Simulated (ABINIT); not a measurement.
# TiAl3 (I4/mmm) in ABINIT: positron lifetime with PBE

Aim: the positron lifetime of TiAl3 with PBE.

Program: ABINIT 10.8.3 (patched build). These are calculated values, not measurements. Logs are shortened: lines on timing, memory, paths and dates and some standing lists are left out, and cuts for length are marked. The log counts tension as positive stress, the text compression.

## 1. The crystal as given

It takes space group I4/mmm (No. 139, tetragonal). Conventional cell: a = 3.822 Å, b = 3.822 Å, c = 8.561 Å, α = 90.00°, β = 90.00°, γ = 90.00°. Around Ti (site symmetry 4/mmm) lie 12 Al at 2.70 to 2.87 Å. Al (site symmetry -4m2) has 8 Al at 2.70 to 2.87 Å and 4 Ti at 2.87 Å as nearest neighbours. Al (site symmetry 4/mmm) has 4 Ti at 2.70 Å and 8 Al at 2.87 Å as nearest neighbours.

The cell comes from a database or a generator and needn't be the stable form of this composition.

## 2. Positron lifetime, PBE

The input, run.abi:

```
ndtset 2

pp_dirpath "./"
pseudos "Ti.GGA_PBE-JTH.xml, Al.GGA_PBE-JTH.xml"

acell 3*1.0 Angstrom
rprim
    -1.9111067713     1.9111067713     4.2806687947
     1.9111067713    -1.9111067713     4.2806687947
     1.9111067713     1.9111067713    -4.2806687947
ntypat 2
znucl 22 13
natom 4
typat 1 2 2 2
xred
            0.0            0.0            0.0
            1/4            3/4            1/2
            3/4            1/4            1/2
            1/2            1/2            0.0

ecut 13.0
pawecutdg 26.0

ixc 11

nstep 80

iomode 3
prteig 0
prtebands 0
prtwf 0

kptopt1 1
ngkpt1 7 7 7
nshiftk1 1
shiftk1 0.0 0.0 0.0
nband1 15
occopt1 3
tsmear1 0.136 eV
tolvrs1 1.0e-10
prtden1 1

positron2 1
ixcpositron2 3
getden2 1
kptopt2 0
nkpt2 1
kpt2 0.0 0.0 0.0
nband2 1
occopt2 2
occ2 1.0
posocc2 1.0
toldfe2 1.0e-7
nline2 10
nnsclo2 2
optforces2 0
optstress2 0
prtden2 0
```

Potentials or basis: JTH PAW PBE v2.0.

Run with:

```console
> abinit run.abi > log 2>&1
```

run.abo:

```text
.Version 10.8.3 of ABINIT
 DATASET    1 : space group I4/m m m (#139); Bravais tI (body-center tetrag.)
================================================================================
 Values of the parameters that define the memory need for DATASET  1.
     intxc =       0    ionmov =       0      iscf =      17    lmnmax =      18
     lnmax =       6     mgfft =      32  mpssoang =       3    mqgrid =    3001
     natom =       4  nloc_mem =       2    nspden =       1   nspinor =       1
    nsppol =       1      nsym =      16    n1xccc =       1    ntypat =       2
    occopt =       3   xclevel =       2
       mpw =         960          nfft =       32768          nkpt =          40
 PAW method is used; the additional fine FFT grid is defined by:
   mgfftf=        45    nfftf =     91125
================================================================================
================================================================================

 DATASET    2 : space group I4/m m m (#139); Bravais tI (body-center tetrag.)
================================================================================
 Values of the parameters that define the memory need for DATASET  2.
     intxc =       0    ionmov =       0      iscf =      17    lmnmax =      18
     lnmax =       6     mgfft =      32  mpssoang =       3    mqgrid =    3001
     natom =       4  nloc_mem =       2    nspden =       1   nspinor =       1
    nsppol =       1      nsym =      16    n1xccc =       1    ntypat =       2
    occopt =       2   xclevel =       2
       mpw =         471          nfft =       32768          nkpt =           1
 PAW method is used; the additional fine FFT grid is defined by:
   mgfftf=        45    nfftf =     91125
================================================================================
================================================================================

--------------------------------------------------------------------------------
------------- Echo of variables that govern the present computation ------------
--------------------------------------------------------------------------------
 -outvars: echo values of preprocessed input variables --------
            acell      1.8897261259E+00  1.8897261259E+00  1.8897261259E+00 Bohr
              amu      4.78800000E+01  2.69815390E+01
             ecut      1.30000000E+01 Hartree
           getden1          0
           getden2          1
              ixc          11
      ixcpositron1          1
      ixcpositron2          3
           jdtset        1    2
           kptopt1          1
           kptopt2          0
         kptrlatt        7    0    0      0    7    0      0    0    7
          kptrlen1     5.05605575E+01
          kptrlen2     3.00000000E+01
            natom           4
            nband1         15
            nband2          1
           ndtset           2
            ngfft          32      32      32
[... 447 lines left out ...]

 ----iterations are completed or convergence reached----

 Mean square residual over all n,k,spin=   12.423E-18; max=  12.423E-18
 reduced coordinates (array xred) for    4 atoms
       0.000000000000      0.000000000000      0.000000000000
       0.250000000000      0.750000000000      0.500000000000
       0.750000000000      0.250000000000      0.500000000000
       0.500000000000      0.500000000000     -0.000000000000
 rms dE/dt=  0.0000E+00; max dE/dt=  0.0000E+00; dE/dt below (all hartree)
    1       0.000000000000      0.000000000000      0.000000000000
    2       0.000000000000      0.000000000000      0.000000000000
    3       0.000000000000      0.000000000000      0.000000000000
    4       0.000000000000      0.000000000000      0.000000000000

 cartesian coordinates (angstrom) at end:
    1      0.00000000000000     0.00000000000000     0.00000000000000
    2      1.91110677130000     0.00000000000000     2.14033439735000
    3      0.00000000000000     1.91110677130000     2.14033439735000
    4      0.00000000000000    -0.00000000000000     4.28066879470000
 length scales=  1.889726125908  1.889726125908  1.889726125908 bohr
              =  1.000000000000  1.000000000000  1.000000000000 angstroms
 Fermi (or HOMO) energy (hartree) =  -0.39552   Average Vxc (hartree)=  -0.32494
 Eigenvalues (hartree) for nkpt=   1  k points:
 kpt#   1, nband=  1, wtk=  1.00000, kpt=  0.0000  0.0000  0.0000 (reduced coord)
  -0.39552

--- !EnergyTerms
iteration_state     : {dtset: 2, }
comment             : Components of total free energy in Hartree
kinetic             :  1.51457968148935E-01
local_psp           : -3.02854061833821E-01
PAW spherical_terms :  4.03990944789283E-02
positronic          : -1.10996999205953E-01
electronic          : -6.50248849164473E+01
electron_positron_interaction: -2.84539227844475E-01
total_energy        : -6.54204211434977E+01
total_energy_eV     : -1.78018034811046E+03
...

--- !EnergyTermsDC
iteration_state     : {dtset: 2, }
comment             : '"Double-counting" decomposition of free energy'
band_energy         : -3.95523289417625E-01
PAW spherical_terms :  0.00000000000000E+00
electron_positron_dc:  2.84548844096091E-01
positronic          : -1.10974445321533E-01
electronic          : -6.50248849164473E+01
electron_positron_interaction: -2.84539227844475E-01
total_energy_dc     : -6.54203985896133E+01
total_energy_dc_eV  : -1.78017973438800E+03
...

== END DATASET(S) ==============================================================
================================================================================

 -outvars: echo values of variables after computation  --------
            acell      1.8897261259E+00  1.8897261259E+00  1.8897261259E+00 Bohr
           etotal1    -6.5024884916E+01
           etotal2    -6.5420398590E+01
            fcart1    -0.0000000000E+00 -0.0000000000E+00 -0.0000000000E+00
                      -0.0000000000E+00 -0.0000000000E+00 -0.0000000000E+00
                      -0.0000000000E+00 -0.0000000000E+00 -0.0000000000E+00
                      -0.0000000000E+00 -0.0000000000E+00 -0.0000000000E+00
            fcart2     9.9999999999E+99  9.9999999999E+99  9.9999999999E+99
                       9.9999999999E+99  9.9999999999E+99  9.9999999999E+99
                       9.9999999999E+99  9.9999999999E+99  9.9999999999E+99
                       9.9999999999E+99  9.9999999999E+99  9.9999999999E+99
            rprim     -1.9111067713E+00  1.9111067713E+00  4.2806687947E+00
                       1.9111067713E+00 -1.9111067713E+00  4.2806687947E+00
                       1.9111067713E+00  1.9111067713E+00 -4.2806687947E+00
           strten1    -7.9833234099E-05 -7.9833234099E-05 -6.4804176930E-05
                       0.0000000000E+00  0.0000000000E+00  0.0000000000E+00
           strten2     9.9999999999E+99  9.9999999999E+99  9.9999999999E+99
                       9.9999999999E+99  9.9999999999E+99  9.9999999999E+99
           xangst      0.0000000000E+00  0.0000000000E+00  0.0000000000E+00
                       1.9111067713E+00  1.1750094465E-16  2.1403343974E+00
                       1.1750094465E-16  1.9111067713E+00  2.1403343974E+00
                       1.8853422796E-17 -2.6799407804E-17  4.2806687947E+00
             xred      0.0000000000E+00  0.0000000000E+00  0.0000000000E+00
                       2.5000000000E-01  7.5000000000E-01  5.0000000000E-01
                       7.5000000000E-01  2.5000000000E-01  5.0000000000E-01
                       5.0000000000E-01  5.0000000000E-01 -2.0788961473E-18
 Calculation completed.
```

It took 32 s on 1 thread of AMD EPYC 7R43 (Zen 3), shared host; peak memory 0.11 GiB.

What came out:

| Quantity | Value |
| --- | --- |
| Free energy | -1769.4173 eV |
| Pressure | 2.2 GPa |
| Band gap on the k mesh | none (metal or under the smearing width) |
| Positron lifetime, one positron a cell | 156 ps |
| Positron lifetime, core in the independent-particle model | 151 ps |
| Positron lifetime | 149 ps |

Stress tensor (GPa, compression positive):
```
2.35 0.00 0.00
0.00 2.35 0.00
0.00 0.00 1.91
```

Caveat: the PAW basis is incomplete for the positron.
